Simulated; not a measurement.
# KAgF4: one candidate structure, part 2 of 3

Aim: relax KAgF4 from this start, structure reported for this formula (I4/mcm, No. 140), and see where it ends.

DFT PBE, scalar-relativistic, plane waves, PAW. The steps go on from the part before.

## 3. Coarse relaxation

File input.yaml:

```yaml
crystal:
  lattice:
    - [-2.9235, 2.9235, 5.7765]
    - [2.9235, -2.9235, 5.7765]
    - [2.9235, 2.9235, -5.7765]
  atoms:
    - { symbol: K, position: [0.25, 0.25, 0.0] }
    - { symbol: K, position: [0.75, 0.75, 0.0] }
    - { symbol: Ag, position: [0.5, 0.0, 0.5] }
    - { symbol: Ag, position: [0.0, 0.5, 0.5] }
    - { symbol: F, position: [0.7768, 0.2768, 0.8252] }
    - { symbol: F, position: [0.2768, 0.4516, 0.5] }
    - { symbol: F, position: [0.4516, 0.9516, 0.1748] }
    - { symbol: F, position: [0.9516, 0.7768, 0.5] }
    - { symbol: F, position: [0.7232, 0.5484, 0.5] }
    - { symbol: F, position: [0.2232, 0.7232, 0.1748] }
    - { symbol: F, position: [0.0484, 0.2232, 0.5] }
    - { symbol: F, position: [0.5484, 0.0484, 0.8252] }
basis:
  ecutwfc: 420
kpoints:
  mp_grid: { grid: [4, 4, 4] }
hamiltonian:
  xc: pbe
scf:
  occupations: { method: gaussian, width: 0.1 }
  lower_state_search: "off"
output:
  forces: true
  stress: true
  eigenvalues: true
relax:
  adjacent_minimum: "off"
  f_tol: 0.04
  max_steps: 70
  cell: { stress_tol: 0.4 }
```

The run is started by

```console
$ dft run input.yaml --threads 1 --pin off --max-ram 2560MiB --backend cpu --events-out ev --progress --plain --runs-dir out
```

Log:

```text
Warning: RAYON_NUM_THREADS=1 ignored (pool sized by the plan → 1); use --threads N
Engine: dft, aarch64-unknown-linux-gnu
Pseudopotentials: kind: paw
Pseudopotential: K, paw, valence charge 9, recommended cutoff 420 eV (normal), K.paw
Pseudopotential: Ag, paw, valence charge 19, recommended cutoff 420 eV (normal), Ag.paw
Pseudopotential: F, paw, valence charge 7, recommended cutoff 420 eV (normal), F.paw
Functional definition: PBE
  parameter kappa = 0.804
  parameter beta = 0.06672455060314922
  exchange = pbe_x(kappa = kappa, mu = beta*pi^2/3)
  correlation = pbe_c(beta = beta)
Crystal: 12 atoms, lattice volume = 197.484 Å³
Basis set: ecut = 420 eV, 3843 PW (Γ), exchange–correlation on 96×96×96 points (8 copies of the dense FFT grid, shifted against one another)
Bands: 68, of which v1, the nominal top of the filled ones, is band 56 counted from 1 (55 counted from 0)
Symmetry: 16 space group operations
Space group: I4/mcm (ITA 140), of the structure as read, at distance tolerance 5.8e-5 Å
k-points: 13 of 64
Non-local potential: K, projectors of the file, l = 0: 3, l = 1: 2, l = 2: 2
Non-local potential: Ag, projectors of the file, l = 0: 3, l = 1: 2, l = 2: 2, l = 3: 1
Non-local potential: F, projectors of the file, l = 0: 2, l = 1: 2, l = 2: 1
PAW form: soft (Blöchl's): semilocal exchange-correlation on the pseudo side does not see the compensation charge
PAW one-centre angular grid: K, 110 points (default); XC on 64 Gauss nodes
PAW one-centre angular grid: Ag, 590 points (default); XC on 64 Gauss nodes
PAW one-centre angular grid: F, 110 points (default); XC on 64 Gauss nodes
Initial density: superposition of atomic densities (neutral atoms: chi_scale 0, normalization atom), corrected by the library's trained network
Initial wavefunctions: pseudopotential atomic-orbital guess
Functional: x = pbe(κ = 0.804, μ = 0.2195149727645171), c = pbe(β = 0.06672455060314922)
SCF iter   1: F=—  HF=-24722.284498 eV  |F-HF|=—  |Δ(HF+E_count)|=         —  Δρ=1.45e-3  dr2=1.69e-3  ethr=1.77e-3  ⟨swp⟩=5.6  Hψ=3240  notcnv=0  defer=35
preconditioner: auto → Resta (q_TF=auto, 2.482 Å⁻¹)  ε∞=3.6  [insulator: Δε(μ)=2.133 eV  Ē_g=16.163 eV  σ=0.100 eV  W_gap=1.00  n_scr=60 (ndim 8)  ℏωp=25.9 eV  f_vac=0.209  D(μ)=0.00/eV (n_scr^D=0)  ε∞_Penn≈3.6]
SCF iter   2: F=—  HF=-24722.291121 eV  |F-HF|=—  |Δ(HF+E_count)|=   6.62e-3  Δρ=8.92e-4  dr2=6.56e-4  ethr=1.51e-6  ⟨swp⟩=2.2  Hψ=1757  notcnv=0  defer=44
SCF iter   3: F=—  HF=-24722.291896 eV  |F-HF|=—  |Δ(HF+E_count)|=   7.76e-4  Δρ=4.42e-4  dr2=1.55e-4  ethr=5.85e-7  ⟨swp⟩=2.0  Hψ=1187  notcnv=0  defer=44
SCF iter   4: F=—  HF=-24722.292262 eV  |F-HF|=—  |Δ(HF+E_count)|=   3.66e-4  Δρ=1.87e-4  dr2=3.13e-5  ethr=1.38e-7  ⟨swp⟩=2.1  Hψ=1163  notcnv=0  defer=44
SCF iter   5: F=—  HF=-24722.292275 eV  |F-HF|=—  |Δ(HF+E_count)|=   1.30e-5  Δρ=5.93e-5  dr2=6.17e-6  ethr=2.80e-8  ⟨swp⟩=2.0  Hψ=1164  notcnv=0  defer=44
SCF iter   6: F=—  HF=-24722.292280 eV  |F-HF|=—  |Δ(HF+E_count)|=   4.55e-6  Δρ=1.91e-5  dr2=4.25e-7  ethr=5.51e-9  ⟨swp⟩=2.0  Hψ=1189  notcnv=0  defer=44
SCF iter   7: F=-24722.292280 eV  HF=-24722.292280 eV  |F-HF|=4.54e-8  |Δ(HF+E_count)|=   3.99e-8  Δρ=6.78e-6  dr2=7.09e-8  ethr=8.93e-11  ⟨swp⟩=11.1  Hψ=4271  notcnv=0
SCF 1 converged in 7 iterations: F = -24722.292280 eV  dr2 = 7.09e-8
relax step   1: F+E_penalty+E_count = -24722.29227961 eV  Δ(F+E_penalty+E_count) = +0.000e0 eV  max|allowed force component| = 7.443e-1 eV/Å  Δτ_max = 0.0000 Å  P = +6.157 GPa  Ω = 197.484 Å³  (7 SCF iters, dr2 threshold 1.00e-7 eV, accepted)
Crystal: 12 atoms, lattice volume = 214.219 Å³
Basis set: ecut = 420 eV, 4147 PW (Γ), exchange–correlation on 96×96×96 points (8 copies of the dense FFT grid, shifted against one another)
Initial density: handed on by an earlier stage of this run
Initial wavefunctions: those handed on with the density
iter 1 solved again at ethr=6.76e-5 eV; its pass at ethr=3.10e-3 eV (dr2=7.57e-2 eV) is discarded
SCF iter   1: F=—  HF=-24722.527460 eV  |F-HF|=—  |Δ(HF+E_count)|=         —  Δρ=8.04e-3  dr2=7.60e-2  ethr=6.76e-5  ⟨swp⟩=2.3  Hψ=3735  notcnv=0
preconditioner: auto → Resta (q_TF=auto, 2.449 Å⁻¹)  ε∞=3.5  [insulator: Δε(μ)=1.958 eV  Ē_g=15.789 eV  σ=0.100 eV  W_gap=1.00  n_scr=60 (ndim 8)  ℏωp=24.9 eV  f_vac=0.243  D(μ)=0.00/eV (n_scr^D=0)  ε∞_Penn≈3.5]
SCF iter   2: F=—  HF=-24722.507973 eV  |F-HF|=—  |Δ(HF+E_count)|=   1.95e-2  Δρ=4.20e-3  dr2=2.48e-2  ethr=6.76e-5  ⟨swp⟩=2.8  Hψ=1400  notcnv=0
SCF iter   3: F=—  HF=-24722.501773 eV  |F-HF|=—  |Δ(HF+E_count)|=   6.20e-3  Δρ=2.49e-3  dr2=1.20e-2  ethr=2.22e-5  ⟨swp⟩=2.0  Hψ=1516  notcnv=0
SCF iter   4: F=—  HF=-24722.498952 eV  |F-HF|=—  |Δ(HF+E_count)|=   2.82e-3  Δρ=5.76e-4  dr2=8.50e-4  ethr=1.07e-5  ⟨swp⟩=2.0  Hψ=1274  notcnv=0
SCF iter   5: F=—  HF=-24722.498718 eV  |F-HF|=—  |Δ(HF+E_count)|=   2.34e-4  Δρ=1.06e-4  dr2=3.09e-5  ethr=7.59e-7  ⟨swp⟩=2.2  Hψ=1517  notcnv=0
SCF iter   6: F=—  HF=-24722.498729 eV  |F-HF|=—  |Δ(HF+E_count)|=   1.04e-5  Δρ=2.56e-5  dr2=1.26e-6  ethr=2.76e-8  ⟨swp⟩=2.0  Hψ=1297  notcnv=0
SCF iter   7: F=-24722.498729 eV  HF=-24722.498729 eV  |F-HF|=1.46e-8  |Δ(HF+E_count)|=   5.18e-7  Δρ=1.35e-5  dr2=2.20e-7  ethr=1.07e-9  ⟨swp⟩=8.1  Hψ=3753  notcnv=0
SCF 2 converged in 7 iterations: F = -24722.498729 eV  dr2 = 2.20e-7
relax step   2: F+E_penalty+E_count = -24722.49872910 eV  Δ(F+E_penalty+E_count) = -2.064e-1 eV  max|allowed force component| = 2.866e-1 eV/Å  Δτ_max = 0.0251 Å  P = +0.872 GPa  Ω = 214.219 Å³  energy of the carried Pulay correction = -5.105e-2 eV  (7 SCF iters, dr2 threshold 1.20e-6 eV, accepted)
Crystal: 12 atoms, lattice volume = 211.605 Å³
Basis set: ecut = 420 eV, 4091 PW (Γ), exchange–correlation on 96×96×96 points (8 copies of the dense FFT grid, shifted against one another)
iter 1 solved again at ethr=3.19e-5 eV; its pass at ethr=3.10e-3 eV (dr2=3.58e-2 eV) is discarded
SCF iter   1: F=—  HF=-24722.550738 eV  |F-HF|=—  |Δ(HF+E_count)|=         —  Δρ=8.02e-3  dr2=3.56e-2  ethr=3.19e-5  ⟨swp⟩=2.0  Hψ=3625  notcnv=0
preconditioner: auto → Resta (q_TF=auto, 2.454 Å⁻¹)  ε∞=3.5  [insulator: Δε(μ)=1.831 eV  Ē_g=15.737 eV  σ=0.100 eV  W_gap=1.00  n_scr=60 (ndim 8)  ℏωp=25.0 eV  f_vac=0.228  D(μ)=0.00/eV (n_scr^D=0)  ε∞_Penn≈3.5]
SCF iter   2: F=—  HF=-24722.547994 eV  |F-HF|=—  |Δ(HF+E_count)|=   2.74e-3  Δρ=3.96e-3  dr2=6.97e-3  ethr=3.18e-5  ⟨swp⟩=2.0  Hψ=1294  notcnv=0
SCF iter   3: F=—  HF=-24722.547755 eV  |F-HF|=—  |Δ(HF+E_count)|=   2.39e-4  Δρ=2.12e-3  dr2=1.36e-3  ethr=6.23e-6  ⟨swp⟩=2.0  Hψ=1283  notcnv=0
SCF iter   4: F=—  HF=-24722.547986 eV  |F-HF|=—  |Δ(HF+E_count)|=   2.31e-4  Δρ=7.34e-4  dr2=1.95e-4  ethr=1.22e-6  ⟨swp⟩=1.0  Hψ=884  notcnv=0
SCF iter   5: F=—  HF=-24722.547932 eV  |F-HF|=—  |Δ(HF+E_count)|=   5.48e-5  Δρ=1.17e-4  dr2=1.43e-5  ethr=1.74e-7  ⟨swp⟩=3.0  Hψ=1675  notcnv=0
SCF iter   6: F=-24722.547930 eV  HF=-24722.547930 eV  |F-HF|=6.11e-8  |Δ(HF+E_count)|=   1.15e-6  Δρ=1.68e-5  dr2=1.09e-6  ethr=1.07e-9  ⟨swp⟩=6.1  Hψ=3871  notcnv=0
SCF 3 converged in 6 iterations: F = -24722.547930 eV  dr2 = 1.09e-6
relax step   3: F+E_penalty+E_count = -24722.54793031 eV  Δ(F+E_penalty+E_count) = -4.920e-2 eV  max|allowed force component| = 7.041e-2 eV/Å  Δτ_max = 0.0238 Å  P = +0.224 GPa  Ω = 211.605 Å³  energy of the carried Pulay correction = -4.335e-2 eV  (6 SCF iters, dr2 threshold 1.20e-6 eV, accepted)
[... 10 lines left out ...]
relax step   4: F+E_penalty+E_count = -24722.55405786 eV  Δ(F+E_penalty+E_count) = -6.128e-3 eV  max|allowed force component| = 4.633e-3 eV/Å  Δτ_max = 0.0092 Å  P = +0.022 GPa  Ω = 210.657 Å³  energy of the carried Pulay correction = -4.054e-2 eV  (6 SCF iters, dr2 threshold 3.10e-7 eV, accepted)
[... 11 lines left out ...]
relax step   5: F+E_penalty+E_count = -24722.61776375 eV  Δ(F+E_penalty+E_count) = -6.371e-2 eV  max|allowed force component| = 5.317e-3 eV/Å  Δτ_max = 0.0000 Å  P = +0.593 GPa  Ω = 210.657 Å³  stress off target by 6.60e-1 GPa  SCF on the basis re-selected at this cell (its energy is not comparable with the rows above)  (6 SCF iters)
[... 12 lines left out ...]
relax step   6: F+E_penalty+E_count = -24722.61497463 eV  Δ(F+E_penalty+E_count) = +2.789e-3 eV  max|allowed force component| = 5.595e-4 eV/Å  Δτ_max = 0.0097 Å  P = +0.153 GPa  Ω = 214.224 Å³  energy of the carried Pulay correction = -1.164e-2 eV  (6 SCF iters, dr2 threshold 1.09e-6 eV, accepted)
iter 1 solved again at ethr=1.55e-7 eV; its pass at ethr=3.10e-3 eV (dr2=1.73e-4 eV) is discarded
SCF iter   1: F=—  HF=-24722.626079 eV  |F-HF|=—  |Δ(HF+E_count)|=         —  Δρ=2.06e-4  dr2=1.11e-5  ethr=1.55e-7  ⟨swp⟩=3.2  Hψ=5774  notcnv=0
preconditioner: auto → Resta (q_TF=auto, 2.449 Å⁻¹)  ε∞=3.5  [insulator: Δε(μ)=1.808 eV  Ē_g=15.686 eV  σ=0.100 eV  W_gap=1.00  n_scr=60 (ndim 8)  ℏωp=24.9 eV  f_vac=0.234  D(μ)=0.00/eV (n_scr^D=0)  ε∞_Penn≈3.5]
SCF iter   2: F=—  HF=-24722.626790 eV  |F-HF|=—  |Δ(HF+E_count)|=   7.11e-4  Δρ=9.28e-5  dr2=3.48e-6  ethr=9.93e-9  ⟨swp⟩=2.0  Hψ=1482  notcnv=0
SCF iter   3: F=—  HF=-24722.626931 eV  |F-HF|=—  |Δ(HF+E_count)|=   1.41e-4  Δρ=4.43e-5  dr2=6.41e-7  ethr=3.11e-9  ⟨swp⟩=2.0  Hψ=1225  notcnv=0
SCF iter   4: F=—  HF=-24722.626983 eV  |F-HF|=—  |Δ(HF+E_count)|=   5.24e-5  Δρ=7.47e-6  dr2=6.86e-8  ethr=5.73e-10  ⟨swp⟩=2.0  Hψ=1586  notcnv=0
SCF iter   5: F=-24722.626984 eV  HF=-24722.626984 eV  |F-HF|=1.66e-8  |Δ(HF+E_count)|=   4.27e-7  Δρ=1.31e-6  dr2=5.51e-9  ethr=6.86e-12  ⟨swp⟩=5.5  Hψ=3916  notcnv=0
SCF 7 converged in 5 iterations: F = -24722.626984 eV  dr2 = 5.51e-9
relax step   7: F+E_penalty+E_count = -24722.62698358 eV  Δ(F+E_penalty+E_count) = -1.201e-2 eV  max|allowed force component| = 4.090e-4 eV/Å  Δτ_max = 0.0000 Å  P = +0.193 GPa  Ω = 214.224 Å³  stress off target by 2.59e-1 GPa  SCF on the basis re-selected at this cell (its energy is not comparable with the rows above)  (5 SCF iters)
basis re-selected at this cell: Δ(F+E_penalty+E_count) = -1.201e-2 eV, ΔP = +0.040 GPa vs the last step (what re-selecting the basis moved, of the pressure what is left beyond the Pulay correction that the steps carried, after the strain that the cell walked since its last selection, with what the two solves' SCF thresholds leave and, on support functions, any second-order correction that the steps lacked; it is no measure of the basis error at this ecutwfc). This SCF's stress stands 2.59e-1 GPa from its target on what of the cell is left free (relax.cell.stress_tol is 4.00e-1 GPa) and its largest allowed force component is 4.09e-4 eV/Å (relax.f_tol is 4.00e-2 eV/Å): within both
SCF converged after 5 iterations
Free energy (F): -24722.626984 eV
Harris-Foulkes:  -24722.626984 eV  (|F-HF|=1.66e-8)
Internal energy: -24722.626984 eV  (E = F + TS)
E sigma→0 (E₀):  -24722.626984 eV
Fermi energy:    2.017529 eV
--- Per-component energies (eV) ---
  E_band       = -1559.740936
  E_kinetic    = 3193.527434
  E_local      = -14276.505629  (includes V_loc(G=0)·N_el)
  E_nonlocal   = 771.579153
  E_hartree    = 5876.635109
  E_xc         = -1273.174572
  E_vxc        = -1610.321100  (∫ρ·V_xc dr)
  E_paw        = -10960.967695  (= ΣΔE_a)
  E_vpaw       = -1391.311770  (= ΣTr[D̂ρ^β])
  E_aug_tail   = 0.016908  (compensation charges beyond the density's cutoff)
  E_ewald      = -8053.737692
  E_smearing   = -0.000000  (= −TS)
  E_closure    = 0.000000  (closes the sum)
  Σ components = -24722.626984   (vs F -24722.626984, Δ=0.00e0)
--- Forces (eV/Å), atoms counted from 1 ---
  atom   1  K      0.00000000     0.00000000     0.00000000
  atom   2  K      0.00000000     0.00000000     0.00000000
  atom   3  Ag     0.00000000     0.00000000     0.00000000
  atom   4  Ag     0.00000000    -0.00000000     0.00000000
  atom   5  F     -0.00040896    -0.00040896    -0.00023756
  atom   6  F      0.00040896    -0.00040896    -0.00023756
  atom   7  F      0.00040896     0.00040896    -0.00023756
  atom   8  F     -0.00040896     0.00040896    -0.00023756
  atom   9  F     -0.00040896     0.00040896     0.00023756
  atom  10  F      0.00040896     0.00040896     0.00023756
  atom  11  F      0.00040896    -0.00040896     0.00023756
  atom  12  F     -0.00040896    -0.00040896     0.00023756
  max |Σ_I F_I| component: 1.25e-18 eV/Å
--- Stress (GPa, compression-positive) ---
        0.259473       0.000000      -0.000000
        0.000000       0.259473      -0.000000
        0.000000       0.000000       0.058715
  P = ⅓ Tr σ = 0.1926 GPa (1.926 kbar)
--- Band table (eV; the first three rows and the last of 13) ---
  k-point 0: bands = ["-89.7657", "-89.7657", "-53.4962", "-53.4962", "-53.4904", "-53.4903", "-52.5724", "-52.5724", "-24.6324", "-24.6119", "-19.4663", "-19.3366", "-19.2070", "-19.2070", "-19.1351", "-19.0967", "-19.0967", "-19.0154", "-8.1830", "-8.1830", "-8.1602", "-8.1133", "-8.1133", "-8.0904", "-4.0963", "-4.0963", "-3.2692", "-3.2650", "-2.9957", "-2.9354", "-2.2746", "-2.1057", "-2.1057", "-1.9724", "-1.4343", "-1.2561", "-1.2561", "-0.9447", "-0.6601", "-0.6601", "-0.4547", "-0.1614", "-0.1597", "-0.0236", "0.1065", "0.1065", "0.1494", "0.1767", "0.4540", "0.4540", "0.7397", "0.7608", "0.7608", "0.9175", "1.0231", "1.0593", "3.0182", "3.0182", "7.0691", "10.8487", "10.8897", "10.8897", "11.1798", "11.3873", "12.2518", "12.3305", "12.4567", "13.1881"]
  k-point 1: bands = ["-89.7657", "-89.7657", "-53.4962", "-53.4962", "-53.4904", "-53.4903", "-52.5724", "-52.5724", "-24.6271", "-24.6169", "-19.4443", "-19.3697", "-19.2081", "-19.1986", "-19.1022", "-19.0987", "-19.0951", "-19.0467", "-8.1743", "-8.1483", "-8.1469", "-8.1469", "-8.1099", "-8.1090", "-4.1392", "-4.0859", "-3.2186", "-3.2026", "-2.9809", "-2.9453", "-2.2110", "-2.1587", "-2.1141", "-2.0412", "-1.3245", "-1.2831", "-1.2163", "-1.0586", "-0.6910", "-0.5730", "-0.5332", "-0.2552", "-0.1412", "-0.0461", "0.0198", "0.0917", "0.1205", "0.4228", "0.4454", "0.4941", "0.7558", "0.7751", "0.7880", "0.8612", "0.8763", "1.0432", "2.9715", "3.0677", "7.7804", "9.8906", "10.3209", "11.0248", "11.5480", "11.7258", "12.3608", "12.4171", "12.4477", "12.8884"]
  k-point 2: bands = ["-89.7657", "-89.7657", "-53.4962", "-53.4962", "-53.4903", "-53.4903", "-52.5724", "-52.5724", "-24.6218", "-24.6218", "-19.4226", "-19.3972", "-19.1921", "-19.1902", "-19.1008", "-19.0989", "-19.0961", "-19.0681", "-8.1824", "-8.1647", "-8.1307", "-8.1268", "-8.1116", "-8.1100", "-4.1824", "-4.0833", "-3.1862", "-3.1586", "-2.9597", "-2.9187", "-2.1401", "-2.1159", "-2.1012", "-2.0927", "-1.4441", "-1.2370", "-1.2169", "-1.1946", "-0.7607", "-0.7203", "-0.1284", "-0.1232", "-0.0453", "-0.0264", "-0.0004", "0.0324", "0.0747", "0.0830", "0.4263", "0.4332", "0.7291", "0.7590", "0.8181", "0.8514", "0.9265", "1.0700", "2.9235", "3.1323", "9.2983", "9.5404", "9.5605", "9.9859", "11.6613", "11.7117", "11.7191", "12.4955", "12.7353", "12.7723"]
  k-point 12: bands = ["-89.7657", "-89.7657", "-53.4962", "-53.4962", "-53.4904", "-53.4903", "-52.5724", "-52.5724", "-24.6319", "-24.6120", "-19.4703", "-19.3379", "-19.1887", "-19.1887", "-19.1324", "-19.1158", "-19.1158", "-19.0143", "-8.1681", "-8.1681", "-8.1529", "-8.1134", "-8.1134", "-8.1022", "-4.1186", "-4.1186", "-3.1674", "-3.0768", "-3.0692", "-2.9021", "-2.3649", "-2.0816", "-2.0816", "-1.9675", "-1.5539", "-1.3013", "-1.3013", "-1.1589", "-0.7062", "-0.7062", "-0.2182", "-0.1661", "-0.1404", "0.0326", "0.0694", "0.0754", "0.0754", "0.1546", "0.4549", "0.4549", "0.5804", "0.8323", "0.8323", "0.9244", "0.9336", "1.1154", "3.1015", "3.1015", "8.1128", "9.4883", "10.6283", "10.8749", "10.8749", "11.3115", "11.9946", "12.2831", "12.3300", "13.2923"]
--- Relaxed structure (5 steps of the walk, 5 accepted, 2 SCFs on fresh bases) ---
  F+E_penalty+E_count = -24722.62698358 eV   max|allowed force component| = 4.090e-4 eV/Å   (the final SCF, on the basis selected at the relaxed cell)
  cell:  # Å, volume = 214.2244 Å³
    - [-3.0229222880272335, 3.0229222880272335, 5.86077389217588]
    - [3.0229222880272335, -3.0229222880272335, 5.86077389217588]
    - [3.0229222880272335, 3.0229222880272335, -5.86077389217588]
  atoms:
    - { symbol: K, position: [0.25, 0.25, -2.4723839518510934e-19] }
    - { symbol: K, position: [0.7500000000000001, 0.7500000000000001, -2.4723839518510954e-19] }
    - { symbol: Ag, position: [0.5, -3.0546717822146817e-19, 0.5] }
    - { symbol: Ag, position: [1.3956193311173165e-19, 0.5, 0.5] }
    - { symbol: F, position: [0.7781401706099651, 0.2781401706099649, 0.8248341408141404] }
    - { symbol: F, position: [0.27814017060996493, 0.45330602979582457, 0.5] }
    - { symbol: F, position: [0.45330602979582457, 0.9533060297958247, 0.17516585918585967] }
    - { symbol: F, position: [0.9533060297958245, 0.7781401706099649, 0.5] }
    - { symbol: F, position: [0.721859829390035, 0.5466939702041754, 0.5] }
    - { symbol: F, position: [0.22185982939003515, 0.7218598293900351, 0.17516585918585967] }
    - { symbol: F, position: [0.04669397020417544, 0.22185982939003512, 0.5] }
    - { symbol: F, position: [0.5466939702041753, 0.04669397020417544, 0.8248341408141403] }
```

Wall time 92 s (1 thread of Arm Neoverse V1, shared host); peak memory 0.54 GiB.

Step by step:

| step | energy from step 1 (eV/cell) | largest force component (eV/Å) | pressure (GPa) | volume (Å³) |
| --- | --- | --- | --- | --- |
| 1 | 0.0000 | 0.7443 | 6.16 | 197.48 |
| 2 | -0.2064 | 0.2866 | 0.87 | 214.22 |
| 3 | -0.2556 | 0.0704 | 0.22 | 211.60 |
| 4 | -0.2618 | 0.0046 | 0.02 | 210.66 |
| 5 | -0.3255 | 0.0053 | 0.59 | 210.66 |
| 6 | -0.3227 | 0.0006 | 0.15 | 214.22 |
| 7 | -0.3347 | 0.0004 | 0.19 | 214.22 |

Step 1 is the start. Steps 5, 7 each repeat the geometry before them on a plane-wave basis chosen anew, so the energy can jump there without any move. The walk judges its steps with a correction for the finite basis (Pulay term) that this column leaves out, so accepted steps can climb here and lower ones be refused.

Lengths and angles in the start's conventional setting:

|  | before | after | change |
| --- | --- | --- | --- |
| a (Å) | 5.847 | 6.046 | +3.4 % |
| b (Å) | 5.847 | 6.046 | +3.4 % |
| c (Å) | 11.553 | 11.722 | +1.5 % |
| volume (Å³/atom) | 16.46 | 17.85 | +8.5 % |
| shortest distance (Å) | 1.884 | 1.941 | +3.1 % |
| space group (0.01 Å) | I4/mcm | I4/mcm | same |

Forces and stress were held to the start's 16 operations: a distortion of lower symmetry was not tested.

[end of part 2 of 3]
